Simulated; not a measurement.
**TaRe: checking dH/dP = V**

All numbers below come from an electronic-structure code, DFT PBE, scalar-relativistic, plane waves, PAW. Settings: 420 eV cutoff, 16×16×10 k-mesh, Gaussian smearing of 0.10 eV, no spin polarisation.

Starting point, cell and atoms relaxed:

```
CELL_PARAMETERS angstrom
1.59814 -2.29661 0.00000
1.59814 2.29661 0.00000
0.00000 0.00000 4.46569
ATOMIC_POSITIONS crystal
Ta 0.50000 0.50000 0.50000
Re 0.00000 0.00000 0.00000
```

Cell and atoms were relaxed at each target pressure within the start's symmetry (Cmmm), at zero temperature; other phases can be more stable under pressure. H = E + PV with P the target; E is the free energy at the smearing used, whose derivative the pressure is, per atom and counted from zero pressure.

Spin–orbit coupling is left out, which can shift energies with elements as heavy as these.

| P (GPa) | V (Å³/atom) | E − E0 (meV) | H − H0 (meV) |
| --- | --- | --- | --- |
| 0 | 16.390 | 0.0 | 0.0 |
| 3 | 16.218 | 1.6 | 305.3 |
| 8 | 15.949 | 10.7 | 807.1 |
| 15 | 15.606 | 35.2 | 1496.4 |
| 30 | 14.982 | 122.0 | 2927.3 |
| 60 | 14.011 | 389.6 | 5636.6 |

Question: Thermodynamics gives dH/dP = V along a relaxed path. Integrate V over P by the trapezoid rule and compare with the computed enthalpies.

Answer: With 1 eV/Å³ = 160.22 GPa, each step adds the mean volume times ΔP / 160.22:
```
P (GPa)  ∫V dP (meV) H − H0 (meV) difference (meV)
      3        305.3         305.3               0.0
      8        807.2         807.1               0.1
     15       1496.6        1496.4               0.2
     30       2928.4        2927.3               1.2
     60       5642.8        5636.6               6.2
```

V(P) curves upward, so the trapezoid rule runs high; integrating a smooth curve through the same points puts that excess at about 5.4 meV at 60 GPa, against the 6.2 meV found.

Question: At 60 GPa, how much of the enthalpy change is stored energy and how much is the PV term?

Answer: E rises by 390 meV/atom and PV is 60 × 14.011 / 160.22 = 5247 meV/atom, so PV makes 93 % of ΔH. So between rival structures at high pressure a small difference in volume can outweigh the difference in energy: 1 % of this volume is worth 52.5 meV/atom at this pressure.

Question: What bulk modulus do the lowest pressures give?

Answer: From the pressures that the runs reached, -3.00 GPa (16.574 Å³) and 2.99 GPa (16.218 Å³), B = −ΔP/Δln V = 5.99 / 0.0217 = 276 GPa, a mean over that range.

Time and hardware: 7 of the runs behind this (inputs of 2 atoms) took 61 s to 1.9 min of wall time each (median 89 s), on one thread (processor not recorded). Of these: PBE cell relaxation, 1.9 min. The program was a development build.
